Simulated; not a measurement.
Method: DFT PBE, scalar-relativistic, plane waves, PAW. All cells share a 420 eV cutoff and Γ-centred k meshes spaced about 0.3 Å⁻¹ or finer (0.25 for metals, 2π included). No spin polarisation. Cell and atoms relax within the symmetry of the start, first on a coarse mesh.

One candidate of a structure search for GeP3 was a cell proposed by chemical analogy (Cm), with a guessed size:

```cif
data_structure
_symmetry_space_group_name_H-M 'Cm'
_symmetry_Int_Tables_number 8
_cell_length_a 10.6000
_cell_length_b 3.4500
_cell_length_c 4.4000
_cell_angle_alpha 90.000
_cell_angle_beta 90.000
_cell_angle_gamma 90.000
_cell_volume 160.91
loop_
_atom_site_label
_atom_site_type_symbol
_atom_site_symmetry_multiplicity
_atom_site_Wyckoff_symbol
_atom_site_fract_x
_atom_site_fract_y
_atom_site_fract_z
_atom_site_occupancy
Ge1 Ge 2 a 0.10000 0.00000 0.92000 1
P1 P 2 a 0.40000 0.50000 0.08000 1
P2 P 2 a 0.40000 0.00000 0.42000 1
P3 P 2 a 0.10000 0.50000 0.58000 1
```

Question: What does it relax into?

Answer: It goes from Cm at 20.1 Å³/atom to Cm at 18.9 Å³/atom. Conventional cell: a = 10.948 Å, b = 3.476 Å, c = 3.974 Å, β = 93.6°. Around Ge lie 3 P at 2.41–2.51 Å and 2 P at 2.88 Å; P on its first site is surrounded by 2 P at 2.28 Å and 1 Ge at 2.51 Å; around P on its second site lie 3 P at 2.21–2.28 Å; P on its third site has 1 P at 2.21 Å, 2 Ge at 2.41 Å and 2 Ge at 2.88 Å.

```cif
data_structure
_symmetry_space_group_name_H-M 'Cm'
_symmetry_Int_Tables_number 8
_cell_length_a 10.9475
_cell_length_b 3.4760
_cell_length_c 3.9742
_cell_angle_alpha 90.000
_cell_angle_beta 93.619
_cell_angle_gamma 90.000
_cell_volume 150.93
loop_
_atom_site_label
_atom_site_type_symbol
_atom_site_symmetry_multiplicity
_atom_site_Wyckoff_symbol
_atom_site_fract_x
_atom_site_fract_y
_atom_site_fract_z
_atom_site_occupancy
Ge1 Ge 2 a 0.10539 0.00000 0.96416 1
P1 P 2 a 0.38081 0.50000 0.06073 1
P2 P 2 a 0.40652 0.00000 0.43154 1
P3 P 2 a 0.10728 0.50000 0.54357 1
```

Question: Compare it with the best structure found for GeP3 at this level.

Answer: It lies 151 meV/atom above the lowest cell, into which a cell as deposited in COD also relaxes. Space group R-3m (No. 166), trigonal, a = 7.095 Å, c = 10.128 Å. Around Ge lie 3 P at 2.49 Å and 3 P at 2.88 Å; P is surrounded by 2 P at 2.23 Å, 1 Ge at 2.49 Å and 1 Ge at 2.88 Å. Counting P atoms around Ge (those within 1.25 times the shortest such distance or 1.15 times the sum of covalent radii; a plus sign parts nearer from farther groups), the guess's end has Ge 3+2 and the lowest cell has Ge 3+3. The guess's end holds P–P chains (shortest 2.21 Å); the lowest cell holds P–P units of three or more atoms (shortest 2.23 Å). The lowest cell has 18.4 Å³/atom and no gap on its mesh; the guess's end has none either.

No dispersion correction is applied, so the spacing and binding between layers, chains or molecules are poorly described (Cm), and this can change margins and order among such cells. In Cm an odd number of electrons in the primitive cell allows no gap without spin; a larger cell or a magnetic state could open one. The guess's end is held by its symmetry and can be a saddle point. Forms with larger cells weren't tried and may lie lower. Some candidate types were left out of the draw beforehand, so a known form may be missing.

Time and hardware: 4 of the runs behind this (PBE cell relaxation; inputs of 4 to 8 atoms) took 76 s to 6 min of wall time each, on one thread of Intel Xeon at 2.7 GHz. Launch command: `dft run input.yaml --threads 1 --pin off --max-ram 2560MiB --backend cpu --events-out ev --progress --plain --runs-dir out`. The hosts were shared, and the program was a development build.
